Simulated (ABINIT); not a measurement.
BeSe:

```
Se Be
1.0
     0.00000    2.53500    2.53500
     2.53500    0.00000    2.53500
     2.53500    2.53500    0.00000
Se Be
1 1
Direct
  0.75000 0.75000 0.75000
  0.00000 0.00000 0.00000
```

Base run:

- Program: ABINIT 10.8.3 (patched build)
- Functional: PBEsol
- Potentials or basis: JTH PAW PBE v2.0
- Cutoff: 517 eV
- k mesh: 9 × 9 × 9
- Occupations: fermi-dirac, width 0.05 eV
- Spin: no spin polarisation

Its results: band gap on the k mesh 2.46 eV, indirect (least direct gap 4.56 eV); pressure 3.0 GPa.

Task: The run is repeated on the same cell with these changes: functional from PBEsol to LDA; potentials or basis from JTH PAW PBE v2.0 to JTH PAW LDA v2.0. What comes out?

Result: Band gap on the k mesh 2.46 eV, indirect (least direct gap 4.49 eV); pressure 0.6 GPa.

Caveats: the mesh misses the band edges, which the band path finds closer together; the PAW data sets were made with another functional, which shifts forces and pressure a little (some runs).

Wall times with 2 atoms in the input: LDA band structure, 28 s; PBEsol band structure, 33 s. They ran on one thread of Arm Neoverse V2. Launch command: `abinit run.abi > log 2>&1`. Each time covers all that its run computed. The hosts were shared with other jobs, which can slow a run.
